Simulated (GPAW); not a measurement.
# GdTl (Pm-3m) in GPAW: convergence with convergence criteria

Aim: find how far convergence criteria must go before the results for GdTl settle, at r2SCAN. This setting moves, with any that are tied to it; all else stays.

Everything below comes from runs of GPAW 26.7.0. Logs are shortened: lines on timing, memory, paths and dates and some standing lists are left out, and cuts for length are marked. The log counts tension as positive stress, the text compression.

## Step 1: Starting point

It takes space group Pm-3m (No. 221, cubic). Conventional cell: a = 3.814 Å, b = 3.814 Å, c = 3.814 Å, α = 90.00°, β = 90.00°, γ = 90.00°. Tl (site symmetry m-3m) has 8 Gd at 3.30 Å as nearest neighbours. Around Gd (site symmetry m-3m) lie 8 Tl at 3.30 Å.

The cell comes from a database or a generator and needn't be the stable form of this composition.

## Step 2: With convergence criteria density=0.001 energy=0.01 eigenstates=0.0001

run.py reads:

```python
from ase.dft.bandgap import bandgap
from ase.io import read, write
from ase.units import GPa
from gpaw import GPAW, PW

atoms = read('POSCAR')
atoms.set_initial_magnetic_moments([0.0, 7.0])

calc = GPAW(mode=PW(800),
            xc='MGGA_X_R2SCAN+MGGA_C_R2SCAN',
            kpts={'size': (5, 5, 5), 'gamma': True},
            occupations={'name': 'fermi-dirac', 'width': 0.05},
            nbands=30,
            convergence={'density': 0.001, 'energy': 0.01, 'eigenstates': 0.0001},
            maxiter=100,
            txt='gpaw.txt')
atoms.calc = calc
energy = atoms.get_potential_energy()
forces = atoms.get_forces()
stress = atoms.get_stress()
calc.write('gs.gpw')
write('result.traj', atoms)
print(f'Energy: {energy:.6f} eV')
print('Forces (eV/A):')
print(forces.round(4))
print('Stress (GPa):', (stress / GPa).round(3))
print('Moments:', calc.get_magnetic_moments().round(3))
print('Fermi level:', round(calc.get_fermi_level(), 4), 'eV')
print(f'Gap: {bandgap(calc)[0]:.4f} eV, direct: {bandgap(calc, direct=True)[0]:.4f} eV')
```

POSCAR reads:

```
GdTl
1.0
    3.8135648500      0.0000000000      0.0000000000
    0.0000000000      3.8135648500      0.0000000000
    0.0000000000      0.0000000000      3.8135648500
Tl Gd
1 1
Direct
    0.5000000000      0.5000000000      0.5000000000
    0.0000000000      0.0000000000      0.0000000000
```

Potentials or basis: GPAW PAW data sets (gpaw-data 1.2.1), pw.

The run is started by

```sh
OMP_NUM_THREADS=1 python run.py
```

gpaw.txt:

```text
__  _  _
 | _ |_)|_||  |
 |__||  | ||/\| - 26.7.0

Input parameters:
  mode=PW(ecut=800.0),
  convergence={'density': 0.001, 'energy': 0.01, 'eigenstates': 0.0001},
  kpts=MonkhorstPack(size=(5, 5, 5), gamma=True),
  maxiter=100,
  nbands=30,
  occupations=Occupations(name='fermi-dirac', width=0.05),
  xc=XC(name='MGGA_X_R2SCAN+MGGA_C_R2SCAN')

Diagonalizing LCAO Hamiltonian
Converting LCAO to pw mode
   .--------.
  /|        |
 * |        |
 | |   Tl   |
 | |        |
 | .--------.
 |/        /
 Gd-------*

Atoms  # Å, Bohr magnetons
|   | symbol |        x |        y |        z |    initial magnetic moments |
|---|--------|----------|----------|----------|-----------------------------|
| 0 |     Tl | 1.906782 | 1.906782 | 1.906782 | ( 0.0000,  0.0000,  0.0000) |
| 1 |     Gd | 0.000000 | 0.000000 | 0.000000 | ( 0.0000,  0.0000,  7.0000) |

Unit cell  # Å
| periodic |        x |        y |        z |  lengths |    angles |
|----------|----------|----------|----------|----------|-----------|
|      yes | 3.813565 | 0.000000 | 0.000000 | 3.813565 | 90.000000 |
|      yes | 0.000000 | 3.813565 | 0.000000 | 3.813565 | 90.000000 |
|      yes | 0.000000 | 0.000000 | 3.813565 | 3.813565 | 90.000000 |

Number of symmetries: 48
Symmetry operations  # r_c * U_cc + t_c -> r_c
|    | kind |            matrix            |
|----|------|------------------------------|
|  0 |  E   |  1, 0, 0,  0, 1, 0,  0, 0, 1 |
|  1 |  σ   |  1, 0, 0,  0, 1, 0,  0, 0,-1 |
|  2 |  σ   |  1, 0, 0,  0, 0, 1,  0, 1, 0 |
|  3 |  C4  |  1, 0, 0,  0, 0, 1,  0,-1, 0 |
|  4 |  C4  |  1, 0, 0,  0, 0,-1,  0, 1, 0 |
|  5 |  σ   |  1, 0, 0,  0, 0,-1,  0,-1, 0 |
|  6 |  σ   |  1, 0, 0,  0,-1, 0,  0, 0, 1 |
[... 184 lines left out ...]
|iter:   8| |  -47.962200c| -3.27 | -1.56 |  +7.0553|
|iter:   9| |  -47.984889c| -3.58 | -1.62 |  +7.0984|
|iter:  10| |  -48.002750c| -3.62 | -1.74 |  +7.1689|
|iter:  11| |  -48.010867c| -3.15 | -2.02 |  +7.1931|
|iter:  12| |  -48.012590c| -4.14c| -2.20 |  +7.2306|
|iter:  13| |  -48.010818c| -4.11c| -2.42 |  +7.2509|
|iter:  14| |  -48.010469c| -4.57c| -2.73 |  +7.2582|
|iter:  15| |  -48.010201c| -4.51c| -2.94 |  +7.2704|
|iter:  16| |  -48.010183c| -4.65c| -3.73c|  +7.2729|

Converged in 16 steps
Energy contributions relative to reference atoms: (reference = -856746.554197)

Energy contributions:
  Kinetic:          47.899593
  Coulomb:         -40.974452
  Zero:             -0.971051
  External:          0.000000
  Xc:              -53.959671
  Entropy:          -0.009205
  Spinorbit:         0.000000
  ----------------------------
  Free energy:     -48.014786
  Extrapolated:    -48.010183

dipole moment: (-21.283544, -21.283544, -21.283544)  # |e|*Ang

Total magnetic moment: (0.000000, 0.000000, 7.272877)

Local magnetic moments
|        x |        y |         z |
|----------|----------|-----------|
| 0.000000 | 0.000000 | -0.028788 |  # Tl   0
| 0.000000 | 0.000000 |  6.988053 |  # Gd   1

Fermi level: 9.390
Eigenvalues  # (at kpt = [0.000, 0.000, 0.000])
| band index |      eig [eV] | occ [0-1] |      eig [eV] | occ [0-1] |
|------------|---------------|-----------|---------------|-----------|
|          0 |       -38.244 |     1.000 |       -34.377 |     1.000 |
|        ... |               |           |               |           |
|          7 |        -2.472 |     1.000 |        -2.483 |     1.000 |
|          8 |        -2.472 |     1.000 |        -2.483 |     1.000 |
|          9 |         0.122 |     1.000 |         0.237 |     1.000 |
|         10 |         3.506 |     1.000 |        10.035 |     0.000 |
|         11 |         3.506 |     1.000 |        10.035 |     0.000 |
|         12 |         3.506 |     1.000 |        10.403 |     0.000 |
|         13 |         3.507 |     1.000 |        10.403 |     0.000 |
|         14 |         3.507 |     1.000 |        10.403 |     0.000 |
|         15 |         3.507 |     1.000 |        10.546 |     0.000 |
|         16 |         3.531 |     1.000 |        10.546 |     0.000 |
|         17 |         8.766 |     1.000 |        10.546 |     0.000 |
|         18 |         8.766 |     1.000 |        10.621 |     0.000 |
|         19 |        12.680 |     0.000 |        13.154 |     0.000 |
|         20 |        12.680 |     0.000 |        13.154 |     0.000 |
|         21 |        12.680 |     0.000 |        13.154 |     0.000 |
|        ... |               |           |               |           |
|         29 |        21.640 |     0.000 |        22.212 |     0.000 |

No gap
No difference between direct/indirect transitions

Forces  # eV/Ang
|        x |       y |       z |
|----------|---------|---------|
|  0.00000 | 0.00000 | 0.00000 |  # Tl   0
| -0.00000 | 0.00000 | 0.00000 |  # Gd   1

Stress tensor  # eV/Ang^3
|         x |         y |        z |
|-----------|-----------|----------|
|  0.001062 | -0.000000 | 0.000000 |
| -0.000000 |  0.001062 | 0.000000 |
|  0.000000 |  0.000000 | 0.001062 |

# Writing to gs.gpw (mode='')
```

stdout:

```text
Energy: -48.010183 eV
Forces (eV/A):
[[ 0.  0.  0.]
 [-0.  0.  0.]]
Stress (GPa): [ 0.17  0.17  0.17  0.    0.   -0.  ]
Moments: [-0.029  6.988]
Fermi level: 9.3898 eV
Gap: 0.0000 eV, direct: 0.0000 eV
```

Wall time 97 s (1 thread of Arm Neoverse V2, shared host); peak memory 1.1 GiB.

What came out:

- Free energy: -48.0148 eV
- Pressure: -0.2 GPa
- Band gap on the k mesh: none (metal or under the smearing width)
- Net moment: 7.27 μB per cell
- Site moments: Tl -0.03; Gd +6.99 μB

## Step 3: With convergence criteria default

Changes to run.py since step 2:

```diff
@@ -13,3 +13,2 @@
             nbands=30,
-            convergence={'density': 0.001, 'energy': 0.01, 'eigenstates': 0.0001},
             maxiter=100,
```

POSCAR is that of step 2.

Potentials or basis: GPAW PAW data sets (gpaw-data 1.2.1), pw.

The run is started by

```sh
OMP_NUM_THREADS=1 python run.py
```

It took 1.8 min on 1 thread of Arm Neoverse V2, shared host; peak memory 1.1 GiB.

Results (log left out):

```yaml
Free_energy: -48.0148 eV
Pressure: -0.2 GPa
Band_gap_on_the_k_mesh: none (metal or under the smearing width)
Net_moment: 7.27 μB per cell
Site_moments: Tl -0.03; Gd +6.99 μB
```

## Step 4: With convergence criteria density=1e-05 energy=1e-05

Changes to run.py since step 3:

```diff
@@ -13,2 +13,3 @@
             nbands=30,
+            convergence={'density': 1e-05, 'energy': 1e-05},
             maxiter=100,
```

POSCAR is that of step 3.

The run is started by

```sh
OMP_NUM_THREADS=1 python run.py
```

Wall time 1.9 min (1 thread of Arm Neoverse V2, shared host); peak memory 1.1 GiB.

The run converged. Its results:

```
Free energy            : -48.0148 eV
Pressure               : -0.2 GPa
Band gap on the k mesh : none (metal or under the smearing width)
Net moment             : 7.27 μB per cell
Site moments           : Tl -0.03; Gd +6.99 μB
```

## Step 5: With convergence criteria density=1e-05 forces=0.0001

Changes to run.py since step 4:

```diff
@@ -13,3 +13,3 @@
             nbands=30,
-            convergence={'density': 1e-05, 'energy': 1e-05},
+            convergence={'density': 1e-05, 'forces': 0.0001},
             maxiter=100,
```

POSCAR is that of step 4.

The run is started by

```sh
OMP_NUM_THREADS=1 python run.py
```

It took 2 min on 1 thread of Arm Neoverse V2, shared host; peak memory 1.1 GiB.

Results (log left out):

```
Free energy            : -48.0148 eV
Pressure               : -0.2 GPa
Band gap on the k mesh : none (metal or under the smearing width)
Net moment             : 7.27 μB per cell
Site moments           : Tl -0.03; Gd +6.99 μB
```

## Step 6: With convergence criteria density=1e-06 energy=1e-06 eigenstates=1e-10

Changes to run.py since step 5:

```diff
@@ -13,3 +13,3 @@
             nbands=30,
-            convergence={'density': 1e-05, 'forces': 0.0001},
+            convergence={'density': 1e-06, 'energy': 1e-06, 'eigenstates': 1e-10},
             maxiter=100,
```

POSCAR is that of step 5.

Potentials or basis: GPAW PAW data sets (gpaw-data 1.2.1), pw.

The run is started by

```sh
OMP_NUM_THREADS=1 python run.py
```

Wall time 2.1 min (1 thread of Arm Neoverse V2, shared host); peak memory 1.1 GiB.

The run converged. Its results:

```yaml
Free_energy: -48.0148 eV
Pressure: -0.2 GPa
Band_gap_on_the_k_mesh: none (metal or under the smearing width)
Net_moment: 7.27 μB per cell
Site_moments: Tl -0.03; Gd +6.99 μB
```

## Step 7: Summary

```tsv
convergence criteria	energy less the tightest run, at zero smearing (meV/atom)	SCF cycles	CPU time (s)	peak memory (GiB)
density=0.001 energy=0.01 eigenstates=0.0001	-0.01	16	97	1.1
default	0.00	18	110	1.1
density=1e-05 energy=1e-05	0.00	19	110	1.1
density=1e-05 forces=0.0001	0.00	20	120	1.1
density=1e-06 energy=1e-06 eigenstates=1e-10	0.00	21	130	1.1
```

Against the tightest run, the energy stays within 1 meV/atom from density=0.001 energy=0.01 eigenstates=0.0001 on. The tightest run that finished is the yardstick and may itself not be fully converged.

Caveats: one-centre terms of the f shell are cut off; the PAW data sets were made with another functional, which shifts forces and pressure a little; without U or exact exchange the f levels are misplaced, which can shift volumes.
